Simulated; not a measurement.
**How SiOs (Pm-3m) stiffens under pressure**

```
Si Os
1.0
     2.93453    0.00000    0.00000
     0.00000    2.93453    0.00000
     0.00000    0.00000    2.93453
Si Os
1 1
Direct
  0.50000 0.50000 0.50000
  0.00000 0.00000 0.00000
```

This is the zero-pressure cell. At each pressure cell and atoms are relaxed in this structure, and the constants are slopes of the stress at strains of ±0.005 with relaxed ions (the coefficients that govern stability under load). Level: PBEsol, PAW on the program's default frozen-core files (fitted under PBE), scalar-relativistic; k mesh 16×16×16, strains of ±0.005, Fermi-Dirac smearing of 0.080 eV, cutoff 420 eV. P is the pressure of the relaxed cell, less that of this one.

| P (GPa) | V/V₀ | C11 (GPa) | C12 (GPa) | C44 (GPa) |
| --- | --- | --- | --- | --- |
| 0.00 | 1.0000 | 606.1 | 161.8 | 107.1 |
| 1.00 | ? | ? | ? | ? |
| 1.99 | 0.9937 | 620.1 | 168.5 | 110.8 |
| 3.96 | 0.9877 | 633.7 | 175.1 | 114.5 |
| 7.00 | 0.9787 | 654.5 | 185.2 | 120.2 |
| 10.01 | 0.9703 | 674.9 | 195.1 | 125.9 |
| 14.98 | 0.9572 | 708.3 | 211.3 | 135.4 |

Q: Does the bulk modulus from the constants agree with the pressure-volume curve?

A: A third-order Birch-Murnaghan fit to the volumes shown (F against f, f = [(V₀/V)^(2/3) − 1]/2) gives B₀ = 309.9 GPa and B′ = 4.6. Its −V dP/dV stands beside (C11 + 2C12)/3:

```
P (GPa)  from P(V)  from the constants
   0.00      309.9               309.9
   1.99      319.0               319.0
   3.96      327.9               328.0
   7.00      341.6               341.6
  10.01      354.9               355.0
  14.98      376.9               377.0
```

Q: What are the pressure derivatives at zero pressure?

A: Slopes at V₀ of quadratic fits in −ln(V/V₀) through the first four rows shown, divided by B₀: dC11/dP = 7.0, dC12/dP = 3.4, dC44/dP = 1.9. The mean slopes up to 4.0 GPa are 7.0, 3.4, 1.9; curvature and scatter of the constants part the two. The combination (dC11/dP + 2 dC12/dP)/3 = 4.6 stands against B′.

Q: Fill the row at 1.00 GPa.

A: Cubic fits in −ln(V/V₀) through all rows shown give C11 = 613.2, C12 = 165.2, C44 = 108.9 GPa. Computed: V/V₀ = 0.9968, C11 (GPa) = 613.1, C12 (GPa) = 165.2, C44 (GPa) = 108.9.

Q: Does a shear stiffness soften?

A: C44 goes from 107.1 to 135.4 GPa; (C11 − C12)/2 goes from 222.2 to 248.5 GPa. Neither ends more than 3 % under its start, and the lattice stays mechanically stable over this range.

Limits of these numbers: the structure is a database entry and needn't be the stable phase; no other phase was computed; many crystals of this kind change structure within this range, and rows or crossings beyond such a change describe a metastable lattice; frozen-core PAW files fitted under PBE, their cores solved anew for the functional of the run; responses of metals move with mesh and smearing; no spin-orbit coupling on heavy atoms; the softest shear constant rests on one k mesh, and a soft shear can herald a distortion on cooling; phonons weren't checked at these pressures.

Wall-clock times with 2 atoms in the input: PBEsol relaxation (7 runs), 12 to 18 s each; PBEsol elastic-constant run (7 runs), 44 to 48 s each. They ran on one thread of Arm Neoverse V1. Launch command: `dft run input.yaml --threads 1 --pin off --max-ram 3072MiB --backend cpu --events-out ev --progress --plain --runs-dir out`. The times give a sense of scale, and aren't a controlled comparison. The hosts were shared, so the times are rough. The program was a development build.
